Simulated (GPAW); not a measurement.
# LuBi in GPAW: convergence with plane-wave cutoff (eV)

Input of the first run (plane-wave cutoff (eV) 300); the others differ in this setting and in those tied to it:

Contents of run.py:

```python
from ase import Atoms
from ase.dft.bandgap import bandgap
from ase.io import write
from ase.units import GPa
from gpaw import GPAW, PW

atoms = Atoms(['Bi', 'Lu'],
              cell=[[0.0, 3.1019669897, 3.1019669897],
                    [3.1019669897, 0.0, 3.1019669897],
                    [3.1019669897, 3.1019669897, 0.0]],
              scaled_positions=[[0.0, 0.0, 0.0],
                                [0.5, 0.5, 0.5]],
              pbc=True)

calc = GPAW(mode=PW(300),
            xc='LDA',
            kpts={'size': (6, 6, 6), 'gamma': True},
            occupations={'name': 'fermi-dirac', 'width': 0.05},
            nbands=35,
            convergence={'density': 1e-05, 'energy': 1e-05},
            maxiter=100,
            txt='gpaw.txt')
atoms.calc = calc
energy = atoms.get_potential_energy()
forces = atoms.get_forces()
stress = atoms.get_stress()
calc.write('gs.gpw')
write('result.traj', atoms)
print(f'Energy: {energy:.6f} eV')
print('Forces (eV/A):')
print(forces.round(4))
print('Stress (GPa):', (stress / GPa).round(3))
print('Fermi level:', round(calc.get_fermi_level(), 4), 'eV')
print(f'Gap: {bandgap(calc)[0]:.4f} eV, direct: {bandgap(calc, direct=True)[0]:.4f} eV')
```

Potentials or basis: the program's PAW data sets (release 1.2.1) made for this functional, pw.

Command:

```console
$ OMP_NUM_THREADS=1 python run.py
```

The cell comes from a database or a generator and needn't be the stable form of this composition.

Hardware: 1 thread of Arm Neoverse V2 (shared host).

| plane-wave cutoff (eV) | energy less the tightest run, at zero smearing (meV/atom) | pressure (GPa) | SCF cycles | CPU time (s) | peak memory (GiB) |
| --- | --- | --- | --- | --- | --- |
| 300 | 483.90 | -10.65 | 9 | 9.8 | 0.15 |
| 350 | 249.20 | -8.27 | 9 | 9.5 | 0.16 |
| 400 | 119.44 | -6.62 | 9 | 14 | 0.16 |
| 500 | 27.66 | -4.33 | 9 | 17 | 0.18 |
| 600 | 19.86 | -4.02 | 9 | 19 | 0.19 |
| 700 | 9.99 | -4.15 | 9 | 24 | 0.21 |
| 800 | 3.88 | -3.95 | 9 | 32 | 0.24 |
| 1000 | 1.83 | -3.95 | 9 | 31 | 0.27 |
| 1200 | 0.00 | -3.89 | 9 | 51 | 0.32 |

Against the tightest run, the pressure stays within 0.1 GPa from 800 on. Not settled before the last step: the energy (to 1 meV/atom). The tightest run that finished is the yardstick and may itself not be fully converged.

Caveat, for the tightest run too: one-centre terms of the f shell are cut off; spin-orbit coupling is left out, which moves the levels of the heavy elements.
